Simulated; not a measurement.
A plane-wave DFT run (scalar-relativistic PAW potentials unless the input names others): input and command.

```yaml
crystal:
  lattice:
    - [0.0, 2.6333304055, 2.6333304055]
    - [2.6333304055, 0.0, 2.6333304055]
    - [2.6333304055, 2.6333304055, 0.0]
  atoms:
    - { symbol: Ta, position: [0.5, 0.5, 0.5] }
    - { symbol: As, position: [0.0, 0.0, 0.0] }
basis:
  ecutwfc: 420
kpoints:
  mp_grid: { grid: [14, 14, 14] }
hamiltonian:
  xc: pbe
  hubbard: { sites: [{ species: Ta, l: f, u_eff: 30.0 }] }
scf:
  occupations: { method: gaussian, width: 0.1 }
  max_iter: 80
output:
  forces: true
  eigenvalues: true
  stress: true
relax:
  adjacent_minimum: "off"
  f_tol: 0.01
  max_steps: 60
  cell: { stress_tol: 0.1 }
```

```bash
dft run input.yaml --threads 1 --pin off --max-ram 2560MiB --backend cpu --events-out ev --progress --plain --runs-dir out
```

**Question.** What is wrong with this input?

**Answer.** The program refuses it, because of a U on a shell that isn't there (hamiltonian.hubbard: not typed → {"sites": [{"species": "Ta", "l": "f", "u_eff": 30.0}]}). Without that key it is accepted.

Abridged log:
```
Error: inconsistent input (hamiltonian.hubbard.sites[].l, hamiltonian.hubbard.sites[].shell): hamiltonian.hubbard: the Ta pseudopotential carries no l=3 pseudo-atomic shell — pick an l its table provides
```